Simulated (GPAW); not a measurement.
A run of GPAW 26.7.0 is set up as follows.

The input run.py:

```python
from ase import Atoms
from ase.filters import FrechetCellFilter
from ase.io import write
from ase.optimize import BFGS
from gpaw import GPAW, PW, setup_paths

setup_paths.insert(0, '.')

atoms = Atoms(['Nb'],
              cell=[[-1.66395, 1.66395, 1.66395],
                    [1.66395, -1.66395, 1.66395],
                    [1.66395, 1.66395, -1.66395]],
              scaled_positions=[[0.0, 0.0, 0.0]],
              pbc=True)

calc = GPAW(mode=PW(600),
            xc='PBEsol',
            kpts={'size': (11, 11, 11), 'gamma': True},
            occupations={'name': 'fermi-dirac', 'width': 0.05},
            nbands=15,
            convergence={'density': 1e-05, 'forces': 0.0001},
            maxiter=150,
            txt='gpaw.txt')
atoms.calc = calc
opt = BFGS(FrechetCellFilter(atoms), trajectory='relax.traj', logfile='-')
done = opt.run(fmax=0.02, steps=60)
calc.write('gs.gpw')
write('result.traj', atoms)
print('Converged:', done)
print('Cell:', atoms.cell.cellpar().round(4))
print('Volume:', round(atoms.get_volume(), 4))
print(atoms.get_scaled_positions().round(5))
```

Potentials or basis: PAW data sets generated in the run's folder for this functional, pw.

Launch:

```bash
$ gpaw-setup -f PBEsol Nb
$ OMP_NUM_THREADS=1 python run.py
```

(1) Estimate the band gap on the k mesh.

(2) Predict the relaxed cell.

(3) Predict the relaxed volume.

(4) What does it give for the space group after relaxing (to 0.05 Å)?

## Answers

(1) none (metal or under the smearing width).

(2) a = 2.834 Å, b = 2.834 Å, c = 2.834 Å, α = 109.47°, β = 109.47°, γ = 109.47°.

(3) 17.51 Å³/atom.

(4) Im-3m (No. 229).

Caveat: the real-space grid changes only in steps as the cell moves.

Run time: the PBEsol cell relaxation behind this took 29 s of wall time on one thread of Arm Neoverse V2. The host was shared with other jobs.
